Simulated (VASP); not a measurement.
Crystal: FeAgO2.

```
CELL_PARAMETERS angstrom
1.51955 0.87731 6.19667
-1.51955 0.87731 6.19667
0.00000 -1.75463 6.19667
ATOMIC_POSITIONS crystal
Fe 0.50000 0.50000 0.50000
Ag 0.00000 0.00000 0.00000
O 0.11120 0.11120 0.11120
O 0.88880 0.88880 0.88880
```

Base run:

| Property | Result |
| --- | --- |
| Program | VASP 6.6.1 |
| Functional | PBEsol |
| Potentials or basis | VASP PAW PBE potentials, release 64 (Fe, Ag, O) |
| Cutoff | 700 eV |
| k mesh | 9 × 9 × 9 |
| Occupations | fermi-dirac, width 0.02 eV |
| Spin | collinear spin, ferromagnetic start |
| Starting moments | [5.0, 0.0, 0.0, 0.0] μB |
| Hubbard terms | Fe d U = 4.0 eV |

Its results: band gap on the k mesh 0.91 eV, indirect (least direct gap 1.28 eV); pressure -3.0 GPa; net moment 5.00 μB per cell; site moments Fe +4.27; Ag +0.07; O +0.27 μB; largest force 0.131 eV/Å.

Problem. The run is repeated on the same cell with these changes: potentials or basis from VASP PAW PBE potentials, release 64 (Fe, Ag, O) to VASP PAW PBE potentials, release 64 (Fe_sv, Ag_pv, O); cutoff from 700 eV to 600 eV; valence electrons from 31 to 45. What comes out?

Solution. Band gap on the k mesh 0.85 eV, indirect (least direct gap 1.13 eV); pressure -2.1 GPa; net moment 5.00 μB per cell; site moments Fe +4.11; Ag +0.05; O +0.27 μB; largest force 0.044 eV/Å.

Caveats: the PAW data sets were made with another functional, which shifts forces and pressure a little; an odd mesh through Γ misses points on the zone boundary, where band edges often lie; a cell with one magnetic atom can't hold antiferromagnetic order, which such compounds often take.

Run times: of two timed runs behind this (inputs of 4 atoms), the shorter took 14 min of wall time and the longer 20 min, on one MPI rank of Intel Xeon Platinum 8488C (Sapphire Rapids). Launch command: `mpirun -np 1 vasp_std > vasp.out`. The hosts were shared with other jobs.
